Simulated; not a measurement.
## Co3Mo: equation of state with r2SCAN

Crystal: Co3Mo.

```xyz
4
Lattice="3.5627 0.0000 0.0000 0.0000 3.5627 0.0000 0.0000 0.0000 3.5627" Properties=species:S:1:pos:R:3 pbc="T T T"
Mo    0.0000    0.0000    0.0000
Co    0.0000    1.7813    1.7813
Co    1.7813    0.0000    1.7813
Co    1.7813    1.7813    0.0000
```

The cell comes from a database or a generator and needn't be the stable form of this composition.

| Property | Result |
| --- | --- |
| Program | unnamed code |
| Task | equation of state |
| Functional | r2SCAN |
| Potentials or basis | built-in PAW |
| Cutoff | 500 eV |
| Density cutoff | 2000 eV |
| k mesh | 8 × 8 × 8 |
| Occupations | fermi-dirac, width 0.05 eV |
| Spin | collinear spin, ferromagnetic start |
| Starting moments | [1.0, 2.0, 2.0, 2.0] μB |

```json
{
  "Equilibrium volume": "11.30 Å³/atom",
  "Bulk modulus": "270 GPa",
  "Pressure derivative of the bulk modulus": "4.7"
}
```

Energy against volume, from the lowest point:
```tsv
volume (Å³/atom)	energy (meV/atom)
10.627	37.82
10.853	15.98
11.079	3.72
11.305	0.00
11.531	3.88
11.757	14.55
11.983	31.29
```

All runs of the series together: 4.2 min on 2 threads of Arm Neoverse V1, on a shared host.

Caveat: the magnetic or orbital state may not be the lowest; the PAW data sets were made with another functional, which shifts forces and pressure a little.
